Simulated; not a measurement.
Ba2ZnN2:

```
CELL_PARAMETERS angstrom
-2.07600 2.07600 6.52750
2.07600 -2.07600 6.52750
2.07600 2.07600 -6.52750
ATOMIC_POSITIONS crystal
Ba 0.65570 0.65570 0.00000
Ba 0.34430 0.34430 0.00000
Zn 0.00000 0.00000 0.00000
N 0.85890 0.85890 0.00000
N 0.14110 0.14110 0.00000
```

Base run:

| Property | Result |
| --- | --- |
| Program | unnamed code |
| Functional | PBE |
| Potentials or basis | built-in PAW |
| Cutoff | 420 eV (not typed: the program's choice for these potentials) |
| k mesh | 9 × 9 × 9 |
| Occupations | gaussian, width 0.1 eV |
| Spin | no spin polarisation |

Its results: band gap on the k mesh 0.57 eV, indirect (least direct gap 0.61 eV); pressure 0.5 GPa; largest force 0.054 eV/Å.

Q: The run is repeated on the same cell with these changes: functional from PBE to RPBE. What comes out?

A: Band gap on the k mesh 0.62 eV, indirect (least direct gap 0.66 eV); pressure 2.7 GPa; largest force 0.062 eV/Å.

RPBE binds less tightly than PBE, so the same cell stands under more pressure.

Caveats: odd divisions of the mesh miss points on the zone boundary, where band edges often lie, so the gap on the mesh can be too wide; spin-orbit coupling is left out, which moves the levels of the heavy elements; the PAW data sets come from PBE, with cores solved anew for the run's functional, which leaves a small shift of forces and pressure (some runs).

A k mesh can miss the band edges.

Wall times with 5 atoms in the input: RPBE single point, 11 s; PBE single point, 12 s. They ran on 2 threads of Intel Xeon Platinum 8259CL (Skylake/Cascade Lake). Launch command: `dft run input.yaml --threads 2 --pin off --max-ram 5632MiB --backend cpu --events-out ev --progress --plain --runs-dir out`. This isn't a like-for-like benchmark. The hosts were shared with other jobs. The program was a development build.
